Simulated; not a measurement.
Crystal: HgS.

```
Hg S
1.0
     0.00000    2.92585    2.92585
     2.92585    0.00000    2.92585
     2.92585    2.92585    0.00000
Hg S
1 1
Direct
  0.00000 0.00000 0.00000
  0.75000 0.75000 0.75000
```

Measurements of this composition are mostly on another form, of space group No. 152.

| Property | Result |
| --- | --- |
| Program | unnamed code |
| Task | relaxation of cell and atoms |
| Functional | BLYP |
| Dispersion | D3(BJ) |
| Potentials or basis | all-electron LAPW, scalar-relativistic |
| Basis error allowed | 0.001 eV/atom |
| k mesh | 8 × 8 × 8 |
| Occupations | fermi-dirac, width 0.05 eV |
| Spin | no spin polarisation |

At the start: volume 25.05 Å³/atom.

**Question.** How do energy, volume and symmetry change on relaxing?

**Answer.** Over 3 steps the energy falls by 12.6 meV/atom and the volume is 26.38 Å³/atom (+5.3 %); space group F-43m (No. 216, to 0.05 Å).

The path:
```tsv
step	energy change (eV)	largest force (eV/Å)	volume (Å³)
1	0.0000	0.0000	50.09
2	-0.0251	0.0000	52.76
3	-0.0251	0.0000	52.76
```

Final structure:
```cif
data_structure
_symmetry_space_group_name_H-M 'P 1'
_symmetry_Int_Tables_number 1
_cell_length_a 4.2100
_cell_length_b 4.2100
_cell_length_c 4.2100
_cell_angle_alpha 60.000
_cell_angle_beta 60.000
_cell_angle_gamma 60.000
_cell_volume 52.76
loop_
_atom_site_label
_atom_site_type_symbol
_atom_site_fract_x
_atom_site_fract_y
_atom_site_fract_z
_atom_site_occupancy
Hg1 Hg 0.00000 0.00000 0.00000 1
S1 S 0.75000 0.75000 0.75000 1
```

Timing: the BLYP+D3(BJ) cell relaxation behind this (2 atoms in its input) needed 34 s (wall time) on one thread of Arm Neoverse V1, with a peak memory of 0.31 GiB. Command: `dft run input.yaml --threads 1 --pin off --max-ram 3072MiB --backend cpu --events-out ev --progress --plain --runs-dir out`. The host was shared with other jobs. The program was a development build.
